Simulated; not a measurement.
Structure: CsI (Fm-3m) from a database of computed structures, at its r2SCAN minimum. The symmetry is Fm-3m (No. 225, cubic); a = 7.786 Å in the conventional setting, 58.99 Å³ an atom. Cs has 6 I at 3.89 Å; I has 6 Cs at 3.89 Å. The runs used a cell of 4 atoms, 2 times the primitive one, so meshes, points and the kind of gap refer to a folded zone.

5 runs of a plane-wave code on this cell differ in the functional (and in the settings that go with it). Levels are in eV from each run's valence top; v1 is the last filled band, c1 the first empty one.

Run A, mean stress -1.2 GPa (compression positive):
```
point     v4     v3     v2     v1    c1    c2
    Γ  -0.10   0.00   0.00   0.00  3.56  4.24
    S  -0.35  -0.35  -0.34  -0.34  5.58  5.58
    Y  -0.07  -0.07  -0.07  -0.07  4.61  4.61
```

Run B, mean stress 0.0 GPa (compression positive):
```
point     v4     v3     v2     v1    c1    c2
    Γ  -0.10   0.00   0.00   0.00  4.48  4.86
    S  -0.33  -0.33  -0.32  -0.32  6.28  6.28
    Y  -0.07  -0.07  -0.06  -0.06  5.36  5.36
```

Run C, mean stress +0.1 GPa (compression positive):
```
point     v4     v3     v2     v1    c1    c2
    Γ  -0.10   0.00   0.00   0.00  4.88  5.42
    S  -0.34  -0.34  -0.34  -0.34  6.82  6.82
    Y  -0.07  -0.07  -0.07  -0.07  5.91  5.91
```

Run D, mean stress +0.1 GPa (compression positive):
```
point     v4     v3     v2     v1    c1    c2
    Γ  -0.11  -0.01   0.00   0.00  5.59  6.14
    S  -0.36  -0.36  -0.35  -0.35  7.53  7.53
    Y  -0.07  -0.07  -0.07  -0.07  6.63  6.63
```

Run E, mean stress +0.2 GPa (compression positive):
```
point     v4     v3     v2     v1    c1    c2
    Γ  -0.09   0.00   0.00   0.00  3.92  4.48
    S  -0.33  -0.33  -0.33  -0.33  5.88  5.88
    Y  -0.07  -0.07  -0.06  -0.06  4.93  4.93
```

Problem. Match the runs to LDA, PBE, r2SCAN, HSE06, PBE0.

Solution. A is LDA, B is r2SCAN, C is HSE06, D is PBE0, E is PBE. In order of the gap: LDA 3.56, PBE 3.92, r2SCAN 4.48, HSE06 4.88, PBE0 5.59 eV.

No spin polarisation and no zero-point or thermal motion.

No spin-orbit coupling is included; it can move band edges with weight on the heavy atoms by tenths of an eV.

The program warns that its thresholds are loose for a hybrid's stress.

The meshes of the hybrids are coarse, so their gaps aren't converged to the digits shown.

Wall time of the runs with 4 atoms in the input: LDA single point, 16 s; PBE band structure, 20 s; PBE relaxation, 24 s; r2SCAN single point, 36 s; r2SCAN relaxation, 66 s; HSE06 single point, 5.8 min; PBE0 single point, 6.2 min. They ran on 2 threads of AMD EPYC 7R43 (Zen 3). Launch command: `dft run input.yaml --threads 2 --pin off --max-ram 2211MiB --backend cpu --events-out ev --progress --plain --runs-dir out`. This isn't a like-for-like benchmark. The hosts were shared with other jobs. The program was a development build.
